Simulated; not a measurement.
# 64-atom supercell of zincblende GaAs

Aim: the perfect cell at several levels of theory (PBEsol, HSE06 and r²SCAN), as the reference that defects and stacks are counted from.

Method: density functional theory, PAW datasets, plane waves.

### Step 1. The system as built

64 atoms (32 Ga, 32 As); a = 11.320 Å, b = 11.320 Å, c = 11.320 Å, α = 90.00°, β = 90.00°, γ = 90.00°.

The runs, in order: (2) PBEsol cell relaxation at the single k point (¼, ¼, ¼), on 1 × NVIDIA GB300 with 8 threads of Arm Neoverse-V2; (3) HSE06 single point at the Γ point alone, on 1 × NVIDIA GB300 with 8 threads of Arm Neoverse-V2; (4) r²SCAN single point at the Γ point alone, on 1 × NVIDIA GB300 with 8 threads of Arm Neoverse-V2.

### Step 2. Relaxing cell and atoms with PBEsol

Contents of in.yaml:

```yaml
crystal:
  lattice:
    - [11.320000, 0.000000, 0.000000]
    - [0.000000, 11.320000, 0.000000]
    - [0.000000, 0.000000, 11.320000]
  atoms:
    - { symbol: Ga, position: [0.000000, 0.000000, 0.000000] }
    - { symbol: Ga, position: [0.000000, 0.000000, 0.500000] }
    - { symbol: Ga, position: [0.000000, 0.500000, 0.000000] }
    - { symbol: Ga, position: [0.000000, 0.500000, 0.500000] }
    - { symbol: Ga, position: [0.500000, 0.000000, 0.000000] }
    - { symbol: Ga, position: [0.500000, 0.000000, 0.500000] }
    - { symbol: Ga, position: [0.500000, 0.500000, 0.000000] }
    - { symbol: Ga, position: [0.500000, 0.500000, 0.500000] }
    - { symbol: Ga, position: [0.250000, 0.250000, 0.000000] }
    - { symbol: Ga, position: [0.250000, 0.250000, 0.500000] }
    - { symbol: Ga, position: [0.250000, 0.750000, 0.000000] }
    - { symbol: Ga, position: [0.250000, 0.750000, 0.500000] }
    - { symbol: Ga, position: [0.750000, 0.250000, 0.000000] }
    - { symbol: Ga, position: [0.750000, 0.250000, 0.500000] }
    - { symbol: Ga, position: [0.750000, 0.750000, 0.000000] }
    - { symbol: Ga, position: [0.750000, 0.750000, 0.500000] }
    - { symbol: Ga, position: [0.250000, 0.000000, 0.250000] }
    - { symbol: Ga, position: [0.250000, 0.000000, 0.750000] }
    - { symbol: Ga, position: [0.250000, 0.500000, 0.250000] }
    - { symbol: Ga, position: [0.250000, 0.500000, 0.750000] }
    - { symbol: Ga, position: [0.750000, 0.000000, 0.250000] }
    - { symbol: Ga, position: [0.750000, 0.000000, 0.750000] }
    - { symbol: Ga, position: [0.750000, 0.500000, 0.250000] }
    - { symbol: Ga, position: [0.750000, 0.500000, 0.750000] }
    - { symbol: Ga, position: [0.000000, 0.250000, 0.250000] }
    - { symbol: Ga, position: [0.000000, 0.250000, 0.750000] }
    - { symbol: Ga, position: [0.000000, 0.750000, 0.250000] }
    - { symbol: Ga, position: [0.000000, 0.750000, 0.750000] }
    - { symbol: Ga, position: [0.500000, 0.250000, 0.250000] }
    - { symbol: Ga, position: [0.500000, 0.250000, 0.750000] }
    - { symbol: Ga, position: [0.500000, 0.750000, 0.250000] }
    - { symbol: Ga, position: [0.500000, 0.750000, 0.750000] }
    - { symbol: As, position: [0.125000, 0.125000, 0.125000] }
    - { symbol: As, position: [0.125000, 0.125000, 0.625000] }
    - { symbol: As, position: [0.125000, 0.625000, 0.125000] }
    - { symbol: As, position: [0.125000, 0.625000, 0.625000] }
    - { symbol: As, position: [0.625000, 0.125000, 0.125000] }
    - { symbol: As, position: [0.625000, 0.125000, 0.625000] }
    - { symbol: As, position: [0.625000, 0.625000, 0.125000] }
    - { symbol: As, position: [0.625000, 0.625000, 0.625000] }
    - { symbol: As, position: [0.375000, 0.375000, 0.125000] }
    - { symbol: As, position: [0.375000, 0.375000, 0.625000] }
    - { symbol: As, position: [0.375000, 0.875000, 0.125000] }
    - { symbol: As, position: [0.375000, 0.875000, 0.625000] }
    - { symbol: As, position: [0.875000, 0.375000, 0.125000] }
    - { symbol: As, position: [0.875000, 0.375000, 0.625000] }
    - { symbol: As, position: [0.875000, 0.875000, 0.125000] }
    - { symbol: As, position: [0.875000, 0.875000, 0.625000] }
    - { symbol: As, position: [0.375000, 0.125000, 0.375000] }
    - { symbol: As, position: [0.375000, 0.125000, 0.875000] }
    - { symbol: As, position: [0.375000, 0.625000, 0.375000] }
    - { symbol: As, position: [0.375000, 0.625000, 0.875000] }
    - { symbol: As, position: [0.875000, 0.125000, 0.375000] }
    - { symbol: As, position: [0.875000, 0.125000, 0.875000] }
    - { symbol: As, position: [0.875000, 0.625000, 0.375000] }
    - { symbol: As, position: [0.875000, 0.625000, 0.875000] }
    - { symbol: As, position: [0.125000, 0.375000, 0.375000] }
    - { symbol: As, position: [0.125000, 0.375000, 0.875000] }
    - { symbol: As, position: [0.125000, 0.875000, 0.375000] }
    - { symbol: As, position: [0.125000, 0.875000, 0.875000] }
    - { symbol: As, position: [0.625000, 0.375000, 0.375000] }
    - { symbol: As, position: [0.625000, 0.375000, 0.875000] }
    - { symbol: As, position: [0.625000, 0.875000, 0.375000] }
    - { symbol: As, position: [0.625000, 0.875000, 0.875000] }
  symmetry: { detect: false }
kpoints:
  mp_grid: { grid: [1, 1, 1], shift: [0.25, 0.25, 0.25] }
hamiltonian:
  xc: pbesol
scf:
  occupations: { method: fermi_dirac, width: 0.01 }
relax:
  f_tol: 0.03
  max_steps: 80
  escape_saddle: false
  adjacent_minimum: "off"
  cell: { fix: [shape] }
output:
  forces: true
  eigenvalues: true
  populations: true
```

The runs that follow: HSE06 single point; Single point with r²SCAN.

Before running it: what results should come out? Wanted: for each run, top filled to lowest empty; energy; pressure.

As calculated:

```
             level         time   k points  top filled to lowest empty (eV)  energy (eV/atom)  pressure (GPa)
PBEsol, relaxation  4.4 s (GPU)  (¼, ¼, ¼)                             1.26        -4278.4279           -0.04
             HSE06   54 s (GPU)          Γ                             1.45        -4320.7177               -
            r²SCAN  5.4 s (GPU)          Γ                             0.98        -4327.7897               -
```

| quantity | value |
| --- | --- |
| relaxation | 2 recorded steps, 0.00 eV gained |
| largest shift | 0.00 Å |
| relaxed cell | a = 11.320 Å, b = 11.320 Å, c = 11.320 Å, α = 90.00°, β = 90.00°, γ = 90.00° |

**What this shows.** The atoms kept their fractional positions, and energy and volume hardly changed. At the same k points, r²SCAN gives a spacing 0.47 eV smaller than the 1.45 eV of HSE06. Rows on different k points differ by sampling as well as by level. Measured gap of Ga32As32: 1.418 eV (direct; 300 K; “Evidence of valence band perturbations in GaAsN/GaAs(001): A combined variable-angle spectroscopic ellipsometry and modulated photoreflectance investigation”, 2008, arxiv:0805.2212). HSE06 gives 1.45 eV (+2.2 %). 3 values of this kind are on record (1.412 to 1.51 eV); this one was drawn at random among those near their median, those with a stated uncertainty first. Other levels miss it by -31 % (r²SCAN). The calculated gaps hold no lattice vibrations or excitons. The price of HSE06 is about 9.9 times the time of r²SCAN here. Spin–orbit coupling is left out, which matters for the band edges of the heavier elements here. With one k point the spacing samples only the states that fold onto it, so it can exceed the gap over the zone.

**Sources of the measured values.**

From “Evidence of valence band perturbations in GaAsN/GaAs(001): A combined variable-angle spectroscopic ellipsometry and modulated photoreflectance investigation”, 2008, arxiv:0805.2212, for a bulk crystal of Ga32As32 at 300 K: band gap 1.418 ± 0.005 eV (direct).
